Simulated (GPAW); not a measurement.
The system is SiC (Moissanite 3C).

```
Si C
1.0
     3.08157    0.00000    0.00000
     1.54079    2.66872    0.00000
     1.54079    0.88957    2.51609
Si C
1 1
Cartesian
  0.0000 0.0000 0.0000
  4.6224 2.6687 1.8871
```

Base run:

```yaml
Program: GPAW 26.7.0
Functional: BLYP
Potentials_or_basis: PAW data sets generated in the run's folder for this functional
Cutoff: 800 eV
Basis: pw
k_mesh: 10 × 10 × 10
Occupations: fermi-dirac, width 0.05 eV
Spin: no spin polarisation
```

Its results: band gap on the k mesh 1.70 eV, indirect (least direct gap 4.82 eV); pressure 8.7 GPa.

Question: After a change of settings the same cell gave: band gap on the k mesh 1.24 eV, indirect (least direct gap 4.45 eV); pressure 1.0 GPa. Which change was it?
A. functional from BLYP to PW91; band points from 60 to 80
B. functional from BLYP to PBEsol; occupations from fermi-dirac, width 0.05 eV to gaussian, width 0.1 eV
C. functional from BLYP to PBE

Answer: B.

Not every run made on this cell is shown here.

Wall times with 2 atoms in the input: PBE band structure, 14 s; PBEsol single point, 15 s; PW91 band structure, 29 s; BLYP band structure, 39 s. They ran on one thread of various Arm Neoverse and Intel Xeon processors. Each time covers all that its run computed. The hosts were shared, so the times are rough.
